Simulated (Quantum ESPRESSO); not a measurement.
Crystal: AlP.

```
P Al
1.0
     0.00000    2.72550    2.72550
     2.72550    0.00000    2.72550
     2.72550    2.72550    0.00000
P Al
1 1
Direct
  0.75000 0.75000 0.75000
  0.00000 0.00000 0.00000
```

* Program: Quantum ESPRESSO 7.5
* Task: phonon dispersion
* Functional: LDA
* Potentials or basis: PseudoDojo 0.4.1 SR LDA stringent
* Cutoff: 653 eV
* Density cutoff: 2612 eV
* k mesh: 4 × 4 × 4, shifted
* Occupations: fermi-dirac, width 0.05 eV
* Spin: no spin polarisation
* Form of the LDA correlation: PW92
* Mixing beta: 0.5
* Most SCF iterations: 120
* SCF threshold: 4e-10 Ry
* q mesh: 4 × 4 × 4

The cell and the atoms were relaxed first, to 19.97 Å³/atom (a = 3.837 Å, b = 3.837 Å, c = 3.837 Å, α = 60.00°, β = 60.00°, γ = 60.00°), and the response was taken there.

The first run showed a gap, so the response started from a second, tighter run with fixed occupations.

Task: Is this structure dynamically stable at this level, and how far does the spectrum reach?

Result: Yes, as far as this q mesh shows: no mode on the path is imaginary. The highest frequency is 494 cm⁻¹.

Phonon frequencies at the corners of the path (cm⁻¹, interpolated; i marks imaginary ones):
| point | frequencies |
| --- | --- |
| Γ | 0 0 0 441 441 494 |
| X | 138 138 353 412 415 415 |
| W | 173 193 323 358 418 431 |
| K | 140 188 329 373 415 434 |
| L | 103 103 336 403 428 428 |
| U | 140 188 329 373 415 434 |

Harmonic thermodynamics per atom at this volume (zero-point energy 56.9 meV, Debye temperature from the second moment 617 K):
```
 T (K)  free energy (meV)  entropy (k_B)  heat capacity Cv (k_B)
    50               56.7           0.12                    0.34
   100               55.3           0.56                    1.00
   200               46.0           1.60                    2.00
298.15               28.5           2.50                    2.46
   500              -27.6           3.86                    2.79
   800             -146.0           5.21                    2.91
```

Phonon states per cell in windows of 25 cm⁻¹ (negative: imaginary):
| from (cm⁻¹) | total | P | Al |
| --- | --- | --- | --- |
| 0 | 0.00 | 0.00 | 0.00 |
| 25 | 0.01 | 0.00 | 0.00 |
| 50 | 0.05 | 0.03 | 0.02 |
| 75 | 0.12 | 0.06 | 0.06 |
| 100 | 0.43 | 0.22 | 0.21 |
| 125 | 0.68 | 0.34 | 0.35 |
| 150 | 0.51 | 0.24 | 0.27 |
| 175 | 0.27 | 0.13 | 0.14 |
| 200 | 0.05 | 0.03 | 0.02 |
| 225 | 0.08 | 0.04 | 0.03 |
| 250 | 0.13 | 0.08 | 0.05 |
| 275 | 0.21 | 0.14 | 0.08 |
| 300 | 0.40 | 0.29 | 0.10 |
| 325 | 0.05 | 0.04 | 0.01 |
| 350 | 0.03 | 0.01 | 0.03 |
| 375 | 0.38 | 0.11 | 0.27 |
| 400 | 1.26 | 0.58 | 0.68 |
| 425 | 1.20 | 0.60 | 0.60 |
| 450 | 0.17 | 0.08 | 0.10 |
| 475 | 0.03 | 0.02 | 0.02 |

Caveat: the k mesh is coarse.

Run time: the Quantum ESPRESSO run behind this took 6.2 min of wall time on one thread of AMD EPYC 9R45 (Zen 5). The host was shared, so the time is rough.
